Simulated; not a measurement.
Runs of the program on I. Symmetry: Cmce, No. 64, orthorhombic system. The conventional cell has a = 7.270 Å, b = 4.790 Å, c = 9.793 Å, α = 90.00°, β = 90.00°, γ = 90.00°. Around I (site symmetry m) lie 1 I at 2.68 Å.

```csv
task,level,cell,cutoff (eV),basis error allowed,gap on the mesh (eV),pressure (GPa),largest force (eV/Å)
band structure,PBEsol,as given,253,0.002 eV/atom,(c),0.1,0.76
band structure,r2SCAN,as given,253,0.002 eV/atom,(a),1.2,0.63
band structure,LDA,as given,253,0.002 eV/atom,(b),-0.9,0.72
single point,PBEsol,"atoms moved at random, drawn with an rms of 0.05 Å",276,0.001 eV/atom,1.26,-0.1,0.82
```

Alike in all rows: potentials or basis all-electron LAPW, scalar-relativistic; no spin polarisation; k mesh 7 × 7 × 3; smearing fermi-dirac 0.05 eV.

Estimate the missing entries.

(a) 1.60; (b) 1.24; (c) 1.29.

Caveats: spin-orbit coupling is left out, which moves the levels of the heavy elements; an odd mesh through Γ misses points on the zone boundary, where band edges often lie (some runs).

A k mesh can miss the band edges, and the runs leave out spin-orbit coupling on I.

Runs at the PBE level aren't shown here.

Timing: 4 timed runs behind this (inputs of 4 atoms) needed 37 s to 2.2 min of wall time each, on 2 threads of AMD EPYC 7R13 (Zen 3) or Intel Xeon Platinum 8259CL (Skylake/Cascade Lake). Among them: LDA band structure, 37 s; PBEsol single point, 2.2 min. The times give a sense of scale, and aren't a controlled comparison. The hosts were shared, and the program was a development build.
